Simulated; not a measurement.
# AlN: where the heat goes in a short trajectory

All numbers below come from DFT PBE, scalar-relativistic, plane waves, PAW. Cutoff 420 eV, shifted (0.5, 0.5, 0.5 steps) 2×2×2 k-points, Fermi–Dirac smearing of 0.16 eV. The mesh is coarse. No spin polarisation.

16 atoms start on the lattice sites below (V = 176.9 Å³, 1.06 times the source cell's; static pressure -6.80 GPa, largest force component 0.18 eV/Å) with velocities drawn for 1800 K; Langevin thermostat aiming at the same temperature, at which the real crystal may have melted, fixed cell, 150 steps of 2 fs.

```
Al N
1.0
     1.58601    2.74705   -5.07563
     1.58601    2.74705    5.07563
     3.17202   -5.49410    0.00000
Al N
8 8
Direct
  0.16667 0.16667 0.33333
  0.16667 0.16667 0.83333
  0.66667 0.66667 0.33333
  0.66667 0.66667 0.83333
  0.08333 0.58333 0.66667
  0.08333 0.58333 0.16667
  0.58333 0.08333 0.66667
  0.58333 0.08333 0.16667
  0.97417 0.35917 0.33333
  0.97417 0.35917 0.83333
  0.47417 0.85917 0.33333
  0.47417 0.85917 0.83333
  0.89083 0.77583 0.66667
  0.89083 0.77583 0.16667
  0.39083 0.27583 0.66667
  0.39083 0.27583 0.16667
```

| t (fs) | T (K) | kinetic energy (meV/atom) | potential energy over the first frame (meV/atom) | P with the kinetic part (GPa) |
| --- | --- | --- | --- | --- |
| 0.0 | 1688 | 218.1 | 0.0 | -4.69 |
| 20.0 | 1094 | 141.4 | 161.0 | -1.61 |
| 40.0 | 1518 | 196.3 | 235.2 | -0.13 |
| 60.0 | 1662 | 214.8 | 248.2 | -0.93 |
| 80.0 | 1621 | 209.6 | 193.8 | 0.11 |
| 100.0 | 1393 | 180.0 | 221.9 | -0.31 |
| 120.0 | 1956 | 252.8 | 231.7 | 1.59 |
| 140.0 | 1508 | 194.9 | 249.7 | 1.89 |
| 160.0 | 2215 | 286.4 | 119.7 | -1.40 |
| 180.0 | 2239 | 289.4 | 224.6 | 1.04 |
| 200.0 | 1539 | 198.9 | 296.1 | -0.51 |
| 220.0 | 2145 | 277.3 | 213.7 | 0.95 |
| 240.0 | 1748 | 226.0 | 245.1 | -0.53 |
| 260.0 | 2070 | 267.6 | 177.8 | -0.89 |
| 280.0 | 1291 | 166.9 | 274.7 | 0.85 |
| 300.0 | 2848 | 368.2 | 238.1 | 2.61 |

T counts 3N degrees of freedom. Means over every step of the second half, not only the rows shown: T = 1832 K, kinetic energy 236.8 meV/atom, potential energy 229.1 meV/atom, P = 0.16 GPa.

Task: Does the potential energy follow equipartition for harmonic vibrations?

Result: In a harmonic crystal each vibration holds as much potential as kinetic energy on average; T is counted on all 3N degrees of freedom here, and the thermostat also drives the centre of mass, which has no potential energy, so the share is (N − 1)/N of the kinetic energy, 222.0 meV/atom. The run has 229.1, a ratio of 1.03. That is near one, as for a crystal vibrating about its sites. So short a run gives a rough mean.

Task: Split the rise of pressure into the kinetic part and the rest. Can a thermal Grüneisen parameter be estimated?

Result: The program counts the kinetic part as N k_B T/V = 2.29 GPa. The pressure lies 6.96 GPa over the static one in all, so the forces add 4.67 GPa. For a harmonic mode with ω ∝ V^(−γ) and an amplitude that scales with the cell, the forces add (2γ − 2/3)U/V, which needs no equipartition; when U equals the kinetic energy K, this and the kinetic part 2K/(3V) sum to the Mie–Grüneisen γE_th/V. With U = N × 229.1 meV, γ = 1/3 + V ΔP_forces/(2U) = 1.04, for harmonic vibrations a mean over the modes weighted by their potential energy, for uniform scaling of the cell (in a layered or otherwise anisotropic crystal this differs from γ under hydrostatic pressure). Most solids fall between 1 and 3, and tetrahedral, framework and layered ones often lower; anharmonic motion and pressure swings in a cell of 16 atoms make this value uncertain by tenths or more.

Wall time of the runs with 16 atoms in the input: PBE single point, 0.73 s; PBE dynamics run, 1.7 min. They ran on 4 threads (processor not recorded). Launch command: `dft run input.yaml --threads 4 --pin off --max-ram 5120MiB --backend cpu --events-out ev --progress --plain --runs-dir out`. The times give a sense of scale, and aren't a controlled comparison. The program was a development build.
